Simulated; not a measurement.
# BPO4 as a strained film

Method: DFT PBE, scalar-relativistic, plane waves, PAW. Settings: 420 eV cutoff, 6×6×4 k-mesh, Gaussian smearing of 0.02 eV, no spin polarisation.

The relaxed crystal:

```
B P O
1.0
     4.43554    0.00000    0.00000
     0.00000    4.43554    0.00000
     0.00000    0.00000    6.70772
B P O
2 2 8
Direct
  0.50000 0.00000 0.25000
  0.00000 0.50000 0.75000
  0.00000 0.00000 0.00000
  0.50000 0.50000 0.50000
  0.25886 0.13259 0.12695
  0.63259 0.24114 0.37305
  0.74114 0.86741 0.12695
  0.36741 0.75886 0.37305
  0.75886 0.63259 0.62695
  0.13259 0.74114 0.87305
  0.24114 0.36741 0.62695
  0.86741 0.25886 0.87305
```

The a-b plane is strained alike in both directions, as on a substrate, while c and the atoms relax within the symmetry that the strain leaves. Stress is positive in compression; energies are free energies at the smearing used, per atom.

```csv
strain (%),c (Å),σ in plane (GPa),ΔE (meV/atom)
-3.0,6.8224,2.71,5.48
-2.0,6.7832,1.79,2.43
-1.0,6.7448,0.89,0.65
+0.0,6.7077,0.00,0.00
+1.0,6.6707,-0.87,0.61
+2.0,6.6351,-1.73,2.39
+3.0,6.5997,-2.59,5.37
```

Task: Get the biaxial modulus twice, from the stresses and from the energies of the innermost pair.

Result: From stress: M = −Δσ/Δε = (0.89 − (-0.87)) / 0.020 = 88 GPa. Two in-plane directions each store σε/2, so the energy density is Mε²: M = (mean ΔE)/(V ε²) = 0.63 meV / (10.997 Å³ × 0.010²) × 0.16022 GPa Å³/meV = 92 GPa. The two differ by 4 %: energies of a few meV carry noise.

Task: How well does Mε², with M from the stresses, predict the outermost points?

Result: 5.4 meV predicted against 5.5 computed at -3.0 %; 5.4 meV predicted against 5.4 computed at +3.0 %. The departures hold terms beyond second order and the noise of the energies.

Task: How does c respond, and up to what thickness can a film with 1 % or 2 % misfit stay coherent on a thick substrate?

Result: c answers with ε_c = −0.55 ε. In an isotropic solid that ratio is 2ν/(1 − ν), so ν = r/(2 + r) = 0.22. A film of thickness h stores Mε²h per area, 8.8 mJ/m² per nm at 1 %. The Matthews–Blakeslee balance for pure edge misfit dislocations, h = b/(8πf(1 + ν)) × (ln(h/b) + 1), with b taken as the in-plane vector a = 4.44 Å, solved by iteration, gives 5.0 nm at f = 1 % and 1.7 nm at 2 %. This is an isotropic estimate in which the moduli cancel; the real Burgers vector, glide system, anisotropy and slow kinetics can shift it by a factor of a few, mostly upward.

Timing: 14 of the runs behind this (inputs of 12 atoms) took 14 to 88 s of wall time each (median 65 s), on one thread of Intel Xeon 6975P-C (Granite Rapids) or Intel Xeon Platinum 8488C (Sapphire Rapids). For example: PBE single point, 14 s; PBE cell relaxation (6 runs), 61 to 88 s each. Launch command: `dft run input.yaml --threads 1 --pin off --max-ram 2560MiB --backend cpu --events-out ev --progress --plain --runs-dir out`. This isn't a like-for-like benchmark. The hosts were shared with other jobs. The program was a development build.
